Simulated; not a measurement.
Run on MnPt₃ (Pm-3m) — spin–orbit coupling, moments along [001]

Computed with DFT, PBE, PAW with the program's default frozen-core files, fully relativistic files with spin-orbit coupling.

Command: `dft run input.yaml --threads 2 --pin off --max-ram 6144MiB --backend cpu --events-out ev --progress --plain --runs-dir out`

```yaml
crystal:
  lattice:
    - [3.9, 0.0, 0.0]
    - [0.0, 3.9, 0.0]
    - [0.0, 0.0, 3.9]
  atoms:
    - { symbol: Mn, position: [0.0, 0.0, 0.0], spin: 3.8, spin_axis: [0.0, 0.0, 1.0] }
    - { symbol: Pt, position: [0.0, 0.5, 0.5], spin: 0.2, spin_axis: [0.0, 0.0, 1.0] }
    - { symbol: Pt, position: [0.5, 0.0, 0.5], spin: 0.2, spin_axis: [0.0, 0.0, 1.0] }
    - { symbol: Pt, position: [0.5, 0.5, 0.0], spin: 0.2, spin_axis: [0.0, 0.0, 1.0] }
magnetization:
  noncollinear: true
  spin_orbit: true
kpoints:
  mp_grid: { grid: [7, 7, 7] }
scf:
  occupations: { method: fermi_dirac, width: 0.05 }
  convergence: { dr2_threshold: 1.0e-09 }
  max_iter: 120
  lower_state_search: "off"
hamiltonian:
  xc: pbe
  pseudopotentials: { kind: paw_fr }
output:
  eigenvalues: false
  hubbard: { sites: [{ species: Mn, l: d }, { species: Pt, l: d }] }
```

Output:

```
settings of this run that can trade accuracy for cost: output.eigenvalues: false. Do not mix this run's numbers with those of runs without the same settings; the input reference describes each key
Engine: dft
Pseudopotentials: kind: paw_fr
Pseudopotential: Mn, paw_fr, valence charge 15, recommended cutoff 420 eV (normal), Mn.paw#standard-fr
Pseudopotential: Pt, paw_fr, valence charge 18, recommended cutoff 420 eV (normal), Pt.paw#standard-fr
Functional definition: PBE
  parameter kappa = 0.804
  parameter beta = 0.06672455060314922
  exchange = pbe_x(kappa = kappa, mu = beta*pi^2/3)
  correlation = pbe_c(beta = beta)
Crystal: 4 atoms, lattice volume = 59.319 Å³
Basis set: ecut = 420 eV, 1189 PW (Γ)
Bands: 84, of which v1, the nominal top of the filled ones, is band 69 counted from 1 (68 counted from 0)
Symmetry: 8 space group operations + 8 with time reversal
Magnetic group: BNS 123.345 (UNI 1005), of the structure as read, at distance tolerance 3.9e-5 Å
k-points: 40 of 343 (time reversal used)
Projection manifold: j_resolved (fully-relativistic pseudo-atomic orbitals)
Non-local potential: Mn, projectors of the file, l = 0: 3, l = 1: 4, l = 2: 6, l = 3: 2
Non-local potential: Pt, projectors of the file, l = 0: 3, l = 1: 4, l = 2: 4, l = 3: 2
PAW form: soft (Blöchl's): semilocal exchange-correlation on the pseudo side does not see the compensation charge
PAW one-centre angular grid: Mn, 590 points (default); XC on 64 Gauss nodes
PAW one-centre angular grid: Pt, 590 points (default); XC on 64 Gauss nodes
Initial density: superposition of atomic densities (chi_scale 0.1, normalization cell, long waves kept (reshape's long-wave potential 0.00 eV rms))
Starting moments: Σ|m| = 4.4 μB on 4 of 4 sites
Initial wavefunctions: pseudopotential atomic-orbital guess
Functional: x = pbe(κ = 0.804, μ = 0.2195149727645171), c = pbe(β = 0.06672455060314922)
SCF iter   1: F=—  HF=-41588.253805 eV  |F-HF|=—  |Δ(HF+E_count)|=         —  Δρ=4.82e-1  dr2=1.97e2  dr2_m=1.04e1  ethr=3.10e-3  |M|=1.49e0 ∫|m|=1.56e0 μB  |m|>n=0.0e0 m-floor=0.0e0 τ_xc=0.0e0 mc-row=0.0e0  β_m=0.30  ⟨swp⟩=6.0  Hψ=14092  notcnv=0  defer=19
preconditioner: auto → Kerker (q_TF=auto, 2.798 Å⁻¹)  [metal: Δε(μ)=0.016 eV  Ē_g=7.186 eV  σ=0.050 eV  W_gap=0.08  n_scr=26 (ndim 8)  ℏωp=29.3 eV  f_vac=0.000  D(μ)=6.53/eV (n_scr^D=80)]
spin=Noncollinear: Kerker preconditioning applied to the charge; magnetization (m_x, m_y, m_z) channels mix plain (no charge-response kernel on spin).
[...]
E sigma→0 (E₀):  -41573.240244 eV
Entropy (-TS):   -0.025525 eV (-6.381 meV/atom)
Fermi energy:    21.564742 eV
--- Per-component energies (eV) ---
  E_band       = -645.405909
  E_kinetic    = 2215.004999
  E_local      = -6241.116263  (includes V_loc(G=0)·N_el)
  E_nonlocal   = 809.100129
  E_hartree    = 2390.372309
  E_xc         = -900.021458
  E_vxc        = -1055.492726  (∫ρ·V_xc dr)
  E_paw        = -29744.013010  (= ΣΔE_a)
  E_vpaw       = -1153.647177  (= ΣTr[D̂ρ^β])
  E_aug_tail   = 0.000449  (compensation charges beyond the density's cutoff)
  E_ewald      = -10102.554636
  E_smearing   = -0.025525  (= −TS)
  E_closure    = 0.000000  (closes the sum)
  Σ components = -41573.253006   (vs F -41573.253006, Δ=0.00e0)
--- Occupation matrices: 4 shells (Löwdin-built; ε = 2.00e-2, provisional) ---
  Mn0 d_3D: site group Oh (m-3m)
  Mn0 d_3D spinor Tr n = 5.6372  λ = 0.145 0.146 0.194 0.202 0.208 0.936 0.937 0.938 0.966 0.967  [2× z2 0.50 (Eg 0.99) G3/2g(1.00) | 3× xz 0.33 (T2g 1.00) G3/2g(0.67) | 3× xz 0.33 (T2g 1.00) G3/2g(0.67) | 2× z2 0.50 (Eg 0.99) G3/2g(1.00)]
  Pt1 d_5D: site group D4h (4/mmm)
  Pt1 d_5D spinor Tr n = 8.9386  λ = 0.814 0.814 0.860 0.860 0.874 0.903 0.945 0.948 0.955 0.965  [2× xz 0.47 (T2g 0.96) E3/2g(0.77) | 3× xz 0.30 (T2g 0.67) E1/2g(0.51) | yz 0.75 (T2g 0.75) E3/2g(1.00) | 4× x2-y2 0.39 (Eg 0.67) E3/2g(0.50)]
  Pt2 d_5D: site group D4h (4/mmm)
  Pt2 d_5D spinor Tr n = 8.9386  λ = 0.814 0.814 0.860 0.860 0.874 0.903 0.945 0.948 0.955 0.965  [2× yz 0.47 (T2g 0.96) E3/2g(0.77) | 3× yz 0.30 (T2g 0.67) E1/2g(0.51) | xz 0.75 (T2g 0.75) E3/2g(1.00) | 4× x2-y2 0.39 (Eg 0.67) E3/2g(0.50)]
  Pt3 d_5D: site group D4h (4/mmm)
  Pt3 d_5D spinor Tr n = 8.9393  λ = 0.803 0.831 0.846 0.869 0.876 0.913 0.928 0.949 0.961 0.964  [xz 0.48 (T2g 0.98) E3/2g(1.00) | 2× xz 0.44 (T2g 0.89) E1/2g(0.50) | 2× x2-y2 0.30 (T2g 0.64) E1/2g(0.50) | 2× xy 0.54 (T2g 0.58) E3/2g(1.00) | 3× z2 0.60 (Eg 0.73) E1/2g(0.67)]
  Tr n, λ and their labels are of the run-group-symmetrised matrices; stabiliser: 16 of 96 elements of G0×{1,Θ} (closed), max defect 3.6e-15 at τ = 4.2e-3
settings of this run that can trade accuracy for cost: output.eigenvalues: false. Do not mix this run's numbers with those of runs without the same settings; the input reference describes each key
```

occupations.tsv:

```
# site	symbol	l	channel	k	occupation	cluster	real_ylm_label	real_ylm_weight	cubic_label	cubic_weight	pseudocubic_irrep	site_irrep	w_site_irrep	cell_site_irrep	w_cell_site_irrep
# site_irrep/w_site_irrep = the cluster's dominant irrep under the shell's site group (Mulliken, in the setting of the per-shell frame z, x; double-valued rows on a spinor block under rep=spin_orbital) and its weight, the cluster's purity; - without a site group
# cell_site_irrep/w_cell_site_irrep = the same under the site's group on the run's cell, the crystal's operations that keep its lattice, with its own per-shell comment where it differs; - as there, and where that group is no smaller or either group is refused
# basis = Löwdin-built
# labels = run-group-symmetrised matrices
# epsilon = 0.02 provisional = true under_converged = false
# stabiliser = 16/96 closed max_defect = 3.6173e-15 tolerance = 0.0042426
# site 0 Mn l=2_3D: orbit=0, site group Oh (m-3m), |G|=48, z=[0.000000, 0.000000, 1.000000], x=[1.000000, 0.000000, 0.000000], rep=spin_orbital
0	Mn	2_3D	spinor	0	0.145132	0	z2	0.5000	z2	0.5000	Eg	G3/2g	0.9978	-	-
0	Mn	2_3D	spinor	1	0.146381	0	z2	0.5000	z2	0.5000	Eg	G3/2g	0.9978	-	-
0	Mn	2_3D	spinor	2	0.194021	1	xz	0.3333	xz	0.3333	T2g	G3/2g	0.6699	-	-
0	Mn	2_3D	spinor	3	0.201621	1	xz	0.3333	xz	0.3333	T2g	G3/2g	0.6699	-	-
0	Mn	2_3D	spinor	4	0.207525	1	xz	0.3333	xz	0.3333	T2g	G3/2g	0.6699	-	-
0	Mn	2_3D	spinor	5	0.935742	2	xz	0.3333	xz	0.3333	T2g	G3/2g	0.6664	-	-
0	Mn	2_3D	spinor	6	0.936515	2	xz	0.3333	xz	0.3333	T2g	G3/2g	0.6664	-	-
0	Mn	2_3D	spinor	7	0.938187	2	xz	0.3333	xz	0.3333	T2g	G3/2g	0.6664	-	-
0	Mn	2_3D	spinor	8	0.965516	3	z2	0.5000	z2	0.5000	Eg	G3/2g	0.9977	-	-
0	Mn	2_3D	spinor	9	0.966543	3	z2	0.5000	z2	0.5000	Eg	G3/2g	0.9977	-	-
# Tr n = 5.637183
# site 1 Pt l=2_5D: orbit=1, site group D4h (4/mmm), |G|=16, z=[1.000000, 0.000000, 0.000000], x=[0.000000, 0.000000, 1.000000], rep=spin_orbital
1	Pt	2_5D	spinor	0	0.813664	0	xz	0.4746	xz	0.4746	T2g	E3/2g	0.7653	-	-
1	Pt	2_5D	spinor	1	0.814020	0	xz	0.4746	xz	0.4746	T2g	E3/2g	0.7653	-	-
1	Pt	2_5D	spinor	2	0.860389	1	xz	0.3032	xz	0.3032	T2g	E1/2g	0.5105	-	-
1	Pt	2_5D	spinor	3	0.860416	1	xz	0.3032	xz	0.3032	T2g	E1/2g	0.5105	-	-
1	Pt	2_5D	spinor	4	0.874433	1	xz	0.3032	xz	0.3032	T2g	E1/2g	0.5105	-	-
1	Pt	2_5D	spinor	5	0.902583	2	yz	0.7500	yz	0.7500	T2g	E3/2g	0.9998	-	-
1	Pt	2_5D	spinor	6	0.945369	3	x2-y2	0.3901	x2-y2	0.3901	Eg	E3/2g	0.5003	-	-
1	Pt	2_5D	spinor	7	0.948129	3	x2-y2	0.3901	x2-y2	0.3901	Eg	E3/2g	0.5003	-	-
1	Pt	2_5D	spinor	8	0.954701	3	x2-y2	0.3901	x2-y2	0.3901	Eg	E3/2g	0.5003	-	-
1	Pt	2_5D	spinor	9	0.964907	3	x2-y2	0.3901	x2-y2	0.3901	Eg	E3/2g	0.5003	-	-
# Tr n = 8.938609
# site 2 Pt l=2_5D: orbit=1, site group D4h (4/mmm), |G|=16, z=[0.000000, -1.000000, 0.000000], x=[0.000000, 0.000000, -1.000000], rep=spin_orbital
2	Pt	2_5D	spinor	0	0.813664	0	yz	0.4746	yz	0.4746	T2g	E3/2g	0.7653	-	-
2	Pt	2_5D	spinor	1	0.814020	0	yz	0.4746	yz	0.4746	T2g	E3/2g	0.7653	-	-
2	Pt	2_5D	spinor	2	0.860389	1	yz	0.3032	yz	0.3032	T2g	E1/2g	0.5105	-	-
2	Pt	2_5D	spinor	3	0.860416	1	yz	0.3032	yz	0.3032	T2g	E1/2g	0.5105	-	-
2	Pt	2_5D	spinor	4	0.874433	1	yz	0.3032	yz	0.3032	T2g	E1/2g	0.5105	-	-
2	Pt	2_5D	spinor	5	0.902583	2	xz	0.7500	xz	0.7500	T2g	E3/2g	0.9998	-	-
2	Pt	2_5D	spinor	6	0.945369	3	x2-y2	0.3901	x2-y2	0.3901	Eg	E3/2g	0.5003	-	-
2	Pt	2_5D	spinor	7	0.948129	3	x2-y2	0.3901	x2-y2	0.3901	Eg	E3/2g	0.5003	-	-
2	Pt	2_5D	spinor	8	0.954701	3	x2-y2	0.3901	x2-y2	0.3901	Eg	E3/2g	0.5003	-	-
2	Pt	2_5D	spinor	9	0.964907	3	x2-y2	0.3901	x2-y2	0.3901	Eg	E3/2g	0.5003	-	-
# Tr n = 8.938609
# site 3 Pt l=2_5D: orbit=1, site group D4h (4/mmm), |G|=16, z=[0.000000, 0.000000, 1.000000], x=[0.000000, 1.000000, 0.000000], rep=spin_orbital
3	Pt	2_5D	spinor	0	0.802725	0	xz	0.4842	xz	0.4842	T2g	E3/2g	1.0000	-	-
[...]
```

Site moments (μB): Mn1 (0.00, 0.00, 3.73); Pt2 (0.00, 0.00, 0.15); Pt3 (0.00, 0.00, 0.15); Pt4 (0.00, 0.00, 0.15). Cell moment 4.19 μB.

The runs typed with the search for lower states off end where their start leads. None of this fixes the real material's magnetic order: only patterns that fit the cell were computed, without spin fluctuations and on one mesh and smearing, with a functional that can overstate moments.

It took 63 s on 2 threads of Arm Neoverse V1, on a shared host, peak memory 0.75 GiB.
